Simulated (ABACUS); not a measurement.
V: equation of state with LDA-PW92

The system is V.

```
V
1.0
    -1.51435    1.51435    1.51435
     1.51435   -1.51435    1.51435
     1.51435    1.51435   -1.51435
V
1
Direct
  0.00000 0.00000 0.00000
```

* Program: ABACUS 3.10.1
* Task: equation of state
* Functional: LDA-PW92
* Potentials or basis: GBRV ultrasoft 1.5 LDA
* Cutoff: 544 eV
* Density cutoff: 4354 eV
* Basis: plane waves
* k mesh: 10 × 10 × 10
* Occupations: fermi-dirac, width 0.05 eV
* Spin: collinear spin, ferromagnetic start
* Starting moments: [2.0] μB
* Radial cutoff of the potentials (pseudo_rcut): 10 bohr
* SCF threshold on the density: 1e-08
* Max SCF steps: 100
* Eigensolver: dav
* Mixing: broyden
* Mixing share: 0.4
* Symmetry key: 1

| Property | Result |
| --- | --- |
| Equilibrium volume | 12.60 Å³/atom (rough: see the caveat) |
| Bulk modulus | 211 GPa (rough) |

Energy against volume, from the lowest point:
| volume (Å³/atom) | energy (meV/atom) |
| --- | --- |
| 13.058 | 0.00 |
| 13.613 | 37.09 |
| 14.169 | 96.24 |
| 14.725 | 173.29 |

All runs of the series together: 23 s on 4 threads of Intel(R) Xeon(R) 6975P-C (Granite Rapids), with other jobs on the host.

Caveat: the minimum lies near or beyond the end of the volumes run.
